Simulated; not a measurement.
Sc: the change of pressure with volume scale

All results are calculated. Periodic Kohn-Sham DFT of a crystal at fixed atoms, scaled to volume_scale times the given cell; pressure positive in compression, energy less spherical unpolarised free atoms, largest_vzz the field gradient of largest size among the nuclei.

The cell before it is scaled or strained (space group Fm-3m, No. 225):
```
Sc
1.0
      0.0000     2.2705     2.2705
      2.2705     0.0000     2.2705
      2.2705     2.2705     0.0000
Sc
1
Direct
  0.00000 0.00000 0.00000
```

Settings of every row: method frozen-core PAW; functional PBE; relativity scalar; k mesh 15x15x15; filling fermi-dirac; smearing width 0.03 eV; wave cutoff 420 eV; paw set soft_2.

Atom start moment: 0 on all atoms.

```csv
row,volume scale,V (Å³/atom),pressure (GPa)
1,0.95,22.239,6.173
2,0.975,22.824,?
3,1,23.41,2.836
4,1.025,23.995,1.415
5,1.05,24.58,0.131
```

Question: what pressure should row 2 give?

Worked fit of pressure. Take u = (V_r/V)^(2/3) − 1 with V_r = 23.703 Å³ an atom, which is twice the finite (Eulerian) strain; such expansions in the strain, on which the Birch-Murnaghan equation of state is built, carry the rest volume and the bulk modulus. The shown rows have u = 0.04342, 0.00833, -0.00813, -0.02393. Least squares give pressure = 2.1054 + 86.459 × u + 166.24 × u² GPa; a straight line predicts inner rows, each left out in turn, worse (root mean square 0.12 against 0.0032 GPa). The rows lie off it by 0.000, -0.001, 0.002, -0.001. The withheld row has u = 0.02551, so the fit gives 2.1054 + 86.459 × (0.02551) + 166.24 × (0.02551)² = 4.419 GPa.

The calculation gave 4.414 GPa. The fit lies 0.005 GPa (0.083 % of the column's range) above it; its largest miss of a shown row is 0.002 GPa.

Run times: 5 timed runs behind this took 2.8 to 13 s of wall time each (median 2.9 s), on one thread (processor not recorded). The program was a development build.
